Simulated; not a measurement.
## Phonon-limited resistivity of In2Au (computed with an electronic-structure code)

Space group Fm-3m (No. 225), 3 atoms in the cell of the first input below: a = 4.731 Å, b = 4.731 Å, c = 4.731 Å, α = 60.00°, β = 60.00°, γ = 60.00°.

The structure is a measured one, not always of the ambient phase, relaxed without spin–orbit coupling to zero pressure (pressure 0.0 GPa with this functional, without spin–orbit coupling). Functional: PBE.

Input:

```yaml
crystal:
  lattice:
    - [0.0, 3.3452935833, 3.3452935833]
    - [3.3452935833, 0.0, 3.3452935833]
    - [3.3452935833, 3.3452935833, 0.0]
  atoms:
    - { symbol: In, position: [0.25, 0.25, 0.25] }
    - { symbol: In, position: [0.75, 0.75, 0.75] }
    - { symbol: Au, position: [0.0, 0.0, 0.0] }
basis:
  ecutwfc: 420
  ecutrho_ratio: 4
kpoints:
  mp_grid: { grid: [10, 10, 10] }
hamiltonian:
  xc: pbe
scf:
  occupations: { method: methfessel_paxton, width: 0.2 }
output: {}
phonons:
  supercell: [2, 2, 2]
  qpath:
    path:
      - [[0.0, 0.0, 0.0], [0.5, 0.0, 0.5], [0.625, 0.25, 0.625]]
      - [[0.375, 0.375, 0.75], [0.0, 0.0, 0.0], [0.5, 0.5, 0.5], [0.5, 0.25, 0.75], [0.5, 0.0, 0.5]]
    npoints: 6
  electrical_resistivity: { mesh: [20, 20, 20], temperatures: [50, 100, 200, 300, 500] }
  superconductivity: { mesh: [20, 20, 20], eliashberg_equations: false }
```

```bash
dft run input.yaml --threads 8 --pin off --max-ram 15360MiB --backend cpu --events-out ev --progress --plain --runs-dir out
```

Time: 3.4 min on 8 threads of Arm Neoverse V1, on a shared host, peak memory 6.1 GiB.

λ_tr,xx from the finest mesh down: 0.356, 0.358, 0.377. The next coarser mesh moves the resistivity at 300 K by 16 % along the axis that moves most.

The run gives λ_tr,xx = 0.356 and a Drude plasma energy ħω_p,xx = 7.03 eV.

Task: Estimate the resistivity along x at 300 K from the high-temperature formula.

Result: ħ/τ = 2π λ_tr k_B T = 0.0578 eV and ρ = 1/(ε0 ω_p² τ) = 8.70 μΩ cm. The Boltzmann solution gives 8.57 μΩ cm, so the estimate is 1 % high, which is less than the mesh moves the solution along x.

```tsv
T (K)	ρ_xx (μΩ cm)	ρ_zz (μΩ cm)	formula, xx	R_H, field along x, y or z (10⁻¹¹ m³/C)
50	0.93	0.93	1.45	12.8
100	2.57	2.57	2.90	9.44
200	5.61	5.61	5.80	8.48
300	8.57	8.57	8.70	8.29
500	14.48	14.48	14.49	8.34
```

At 300 K the next coarser mesh moves R_H by up to 5 %.

At 50 K the solution is 0.64 times the linear formula, and at 500 K 1.00 times. The formula is meant for temperatures above the phonon energies and for bands that vary little within k_B T.

Caveats: melting below the highest temperature wasn't checked; no spin-orbit coupling, which matters for these elements; not converged in the fine mesh; small supercell, couplings not converged in it.

The resistivity rises faster than linearly at low temperature and approaches the linear formula on warming, from 0.64 times its value at 50 K to 1.00 times at 500 K. This is Bloch–Grüneisen behaviour: on cooling, the higher-energy phonons freeze out, and the long-wavelength ones that remain scatter mostly through small angles, which relaxes the current poorly. Once all modes are classically populated, the scattering rate simply follows temperature. The close agreement at 300 K supports the high-temperature approximation, but not the absolute resistivity, since both values rest on the same couplings and band velocities.

The equal xx and zz components are required by cubic symmetry. The positive Hall coefficient points to predominantly hole-like Fermi-surface curvature, not to a single-band hole density. Its decrease between 50 and 300 K suggests that scattering varies more strongly over the Fermi surface when cold; the slight upturn at 500 K is too small to interpret. A measured sample would add residual resistivity from defects, most visibly at 50 K.
